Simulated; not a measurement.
# A failed SCF run of NiO

NiO is taken as a measured crystal structure (space group Fm-3m), 2 atoms in the cell. Source: COD entry 4320508; it may be a high-temperature, high-pressure or metastable form.

All numbers below come from DFT, PBE+U, PAW, plane waves, scalar-relativistic (development build ahead of 0.2.0).

```yaml
crystal:
  lattice:
    - [0.0, 2.09993, 2.09993]
    - [2.09993, 0.0, 2.09993]
    - [2.09993, 2.09993, 0.0]
  atoms:
    - { symbol: Ni, position: [0.0, 0.0, 0.0], spin: 2.0 }
    - { symbol: O, position: [0.5, 0.5, 0.5] }
magnetization:
  spin_polarized: true
hamiltonian:
  xc: pbe
  pseudopotentials: { kind: paw }
  hubbard: { sites: [{ species: Ni, l: d, u_eff: 6.2 }] }
basis:
  ecutwfc: 420
kpoints:
  mp_grid: { grid: [8, 8, 8] }
scf:
  occupations: { method: fermi_dirac, width: 0.05 }
  lower_state_search: "off"
  algorithm: density_mixing
  max_iter: 50
  mixing: { algorithm: anderson, ndim: 1, beta: 0.7, preconditioner: none }
output:
  forces: true
  stress: true
```

The starting density is a sum of atomic densities.

A static U favours moments and orbital order; the result depends on U and need not be the measured state. With one magnetic atom in the cell its copies can only be parallel; orders in a larger cell may lie lower. Only one magnetic start was run, with no search, so the state need not be the lowest.

Launched as:
```sh
dft run input.yaml --threads 2 --pin off --max-ram 5120MiB --backend cpu --events-out ev --progress --plain --runs-dir out
```

Wall time and machine: 8.7 s on 2 threads of Arm Neoverse V2, with other jobs on the host, peak memory 0.24 GiB.

```
SCF iter   1: F=—  HF=-6405.812810 eV  |F-HF|=—  |Δ(HF+E_count)|=         —  Δρ=4.04e-1 (↑1.09e-1 ↓4.04e-1)  dr2=3.33e1  dr2_m=5.09e0  M=0.518 μB ∫|m|=0.519 μB  β_m=0.70  ethr=3.10e-3  ⟨swp⟩=5.4  Hψ=4330  notcnv=0
SCF iter   2: F=—  HF=-6453.047436 eV  |F-HF|=—  |Δ(HF+E_count)|=    4.72e1  Δρ=7.55e-1 (↑6.91e-1 ↓7.55e-1)  dr2=2.68e2  dr2_m=4.12e-1  M=2.855 μB ∫|m|=2.884 μB  β_m=0.70  ethr=3.10e-3  ⟨swp⟩=4.6  Hψ=3664  notcnv=0  defer=17
SCF iter   3: F=—  HF=-6651.881784 eV  |F-HF|=—  |Δ(HF+E_count)|=    1.99e2  Δρ=1.25e0 (↑8.29e-1 ↓1.25e0)  dr2=5.60e2  dr2_m=1.09e1  M=0.175 μB ∫|m|=0.200 μB  β_m=0.70  ethr=3.10e-3  ⟨swp⟩=6.7  Hψ=4650  notcnv=0  defer=29
SCF iter   4: F=—  HF=-6796.691534 eV  |F-HF|=—  |Δ(HF+E_count)|=    1.45e2  Δρ=1.69e0 (↑1.69e0 ↓1.28e0)  dr2=1.12e3  dr2_m=9.42e0  M=0.596 μB ∫|m|=0.610 μB  β_m=0.70  ethr=3.10e-3  ⟨swp⟩=9.1  Hψ=6529  notcnv=0  defer=54
SCF iter   5: F=—  HF=-7033.384874 eV  |F-HF|=—  |Δ(HF+E_count)|=    2.37e2  Δρ=1.70e0 (↑1.30e0 ↓1.70e0)  dr2=1.23e3  dr2_m=9.41e0  M=0.764 μB ∫|m|=0.767 μB  β_m=0.70  ethr=3.10e-3  ⟨swp⟩=8.2  Hψ=7032  notcnv=0  defer=18
SCF iter   6: F=—  HF=-6957.624174 eV  |F-HF|=—  |Δ(HF+E_count)|=    7.58e1  Δρ=1.77e0 (↑1.77e0 ↓1.42e0)  dr2=1.33e3  dr2_m=7.27e0  M=0.652 μB ∫|m|=0.674 μB  β_m=0.70  ethr=3.10e-3  ⟨swp⟩=10.2  Hψ=7556  notcnv=0  defer=39
SCF iter   7: F=—  HF=-7089.283416 eV  |F-HF|=—  |Δ(HF+E_count)|=    1.32e2  Δρ=1.75e0 (↑1.41e0 ↓1.75e0)  dr2=1.34e3  dr2_m=6.70e0  M=1.277 μB ∫|m|=1.286 μB  β_m=0.70  ethr=3.10e-3  ⟨swp⟩=8.5  Hψ=7613  notcnv=0  defer=23
SCF iter   8: F=—  HF=-6974.192449 eV  |F-HF|=—  |Δ(HF+E_count)|=    1.15e2  Δρ=1.73e0 (↑1.73e0 ↓1.46e0)  dr2=1.35e3  dr2_m=4.81e0  M=1.063 μB ∫|m|=1.090 μB  β_m=0.70  ethr=3.10e-3  ⟨swp⟩=10.5  Hψ=8000  notcnv=0  defer=41
SCF iter   9: F=—  HF=-7096.055548 eV  |F-HF|=—  |Δ(HF+E_count)|=    1.22e2  Δρ=1.71e0 (↑1.47e0 ↓1.71e0)  dr2=1.36e3  dr2_m=4.00e0  M=1.671 μB ∫|m|=1.691 μB  β_m=0.70  ethr=3.10e-3  ⟨swp⟩=9.9  Hψ=8122  notcnv=0  defer=28
SCF iter  10: F=—  HF=-6978.484298 eV  |F-HF|=—  |Δ(HF+E_count)|=    1.18e2  Δρ=1.69e0 (↑1.69e0 ↓1.50e0)  dr2=1.36e3  dr2_m=3.30e0  M=1.511 μB ∫|m|=1.545 μB  β_m=0.70  ethr=3.10e-3  ⟨swp⟩=10.6  Hψ=8426  notcnv=0  defer=46
[... 30 iterations left out ...]
SCF iter  41: F=—  HF=-7098.232626 eV  |F-HF|=—  |Δ(HF+E_count)|=    1.24e2  Δρ=1.59e0 (↑1.59e0 ↓1.59e0)  dr2=1.35e3  dr2_m=5.09e-7  M=0.001 μB ∫|m|=0.002 μB  β_m=0.70  ethr=3.10e-3  ⟨swp⟩=10.0  Hψ=8398  notcnv=0  defer=20
SCF iter  42: F=—  HF=-6974.579471 eV  |F-HF|=—  |Δ(HF+E_count)|=    1.24e2  Δρ=1.59e0 (↑1.59e0 ↓1.59e0)  dr2=1.35e3  dr2_m=6.09e-7  M=0.000 μB ∫|m|=0.000 μB  β_m=0.75  ethr=3.10e-3  ⟨swp⟩=10.0  Hψ=8303  notcnv=0  defer=29
SCF iter  43: F=—  HF=-7098.224754 eV  |F-HF|=—  |Δ(HF+E_count)|=    1.24e2  Δρ=1.59e0 (↑1.59e0 ↓1.59e0)  dr2=1.35e3  dr2_m=4.28e-8  M=0.000 μB ∫|m|=0.000 μB  β_m=2.80  ethr=3.10e-3  ⟨swp⟩=9.5  Hψ=8085  notcnv=0  defer=22
SCF iter  44: F=—  HF=-6974.576591 eV  |F-HF|=—  |Δ(HF+E_count)|=    1.24e2  Δρ=1.59e0 (↑1.59e0 ↓1.59e0)  dr2=1.35e3  dr2_m=2.31e-7  M=0.001 μB ∫|m|=0.001 μB  β_m=2.80  ethr=3.10e-3  ⟨swp⟩=9.8  Hψ=8212  notcnv=0  defer=27
SCF iter  45: F=—  HF=-7098.224183 eV  |F-HF|=—  |Δ(HF+E_count)|=    1.24e2  Δρ=1.59e0 (↑1.59e0 ↓1.59e0)  dr2=1.35e3  dr2_m=1.05e-6  M=0.000 μB ∫|m|=0.000 μB  β_m=1.17  ethr=3.10e-3  ⟨swp⟩=9.7  Hψ=8133  notcnv=0  defer=18
SCF iter  46: F=—  HF=-6974.600175 eV  |F-HF|=—  |Δ(HF+E_count)|=    1.24e2  Δρ=1.59e0 (↑1.59e0 ↓1.59e0)  dr2=1.35e3  dr2_m=2.24e-7  M=0.000 μB ∫|m|=0.000 μB  β_m=0.86  ethr=3.10e-3  ⟨swp⟩=10.2  Hψ=8361  notcnv=0  defer=24
SCF iter  47: F=—  HF=-7098.243887 eV  |F-HF|=—  |Δ(HF+E_count)|=    1.24e2  Δρ=1.59e0 (↑1.59e0 ↓1.59e0)  dr2=1.35e3  dr2_m=1.39e-7  M=0.000 μB ∫|m|=0.000 μB  β_m=1.87  ethr=3.10e-3  ⟨swp⟩=9.2  Hψ=7833  notcnv=0  defer=16
SCF iter  48: F=—  HF=-6974.583859 eV  |F-HF|=—  |Δ(HF+E_count)|=    1.24e2  Δρ=1.59e0 (↑1.59e0 ↓1.59e0)  dr2=1.35e3  dr2_m=3.26e-7  M=-0.000 μB ∫|m|=0.000 μB  β_m=0.70  ethr=3.10e-3  ⟨swp⟩=10.4  Hψ=21055  notcnv=0
SCF iter  49: F=—  HF=-7098.220866 eV  |F-HF|=—  |Δ(HF+E_count)|=    1.24e2  Δρ=1.59e0 (↑1.59e0 ↓1.59e0)  dr2=1.35e3  dr2_m=4.43e-8  M=0.000 μB ∫|m|=0.000 μB  β_m=0.70  ethr=3.10e-3  ⟨swp⟩=8.0  Hψ=20072  notcnv=0
SCF iter  50: F=—  HF=-6974.641195 eV  |F-HF|=—  |Δ(HF+E_count)|=    1.24e2  Δρ=1.59e0 (↑1.59e0 ↓1.59e0)  dr2=1.35e3  dr2_m=8.49e-9  M=0.000 μB ∫|m|=0.000 μB  β_m=0.75  ethr=3.10e-3  ⟨swp⟩=10.9  Hψ=22971  notcnv=0
did not converge after 50 iterations: dr2 = 1.35e3 (threshold 1.00e-7), under the density mixer `anderson` [...]
```

**Question.** Diagnose the failure and say what to change.

**Answer.** The run falls into a cycle of 2 steps and the residual stays around 1e+03 eV: the energy estimate swings by 120 eV, as each step overshoots and the next one undoes it. The setting at fault is “linear mixing, β 0.7, no preconditioner”: with the default settings (MSR1 mixing, preconditioner none) the same cell converges in 12 iterations, spin-polarised, site moments Ni1 1.73, O2 0.20 μB, total 2.00 μB per cell, a gap of 2.19 eV on the k-mesh. Simple mixing is stable only while β stays under 2 divided by the largest eigenvalue of the (preconditioned) dielectric matrix; here it overshoots. Changes that cure it: mixing history raised to 8 (14 iterations). Makes the iteration stable but too slow for the limit: β lowered to 0.175 (not converged after 50 iterations). No help: Kerker preconditioner added (cycles, last residual 2e+02 eV).
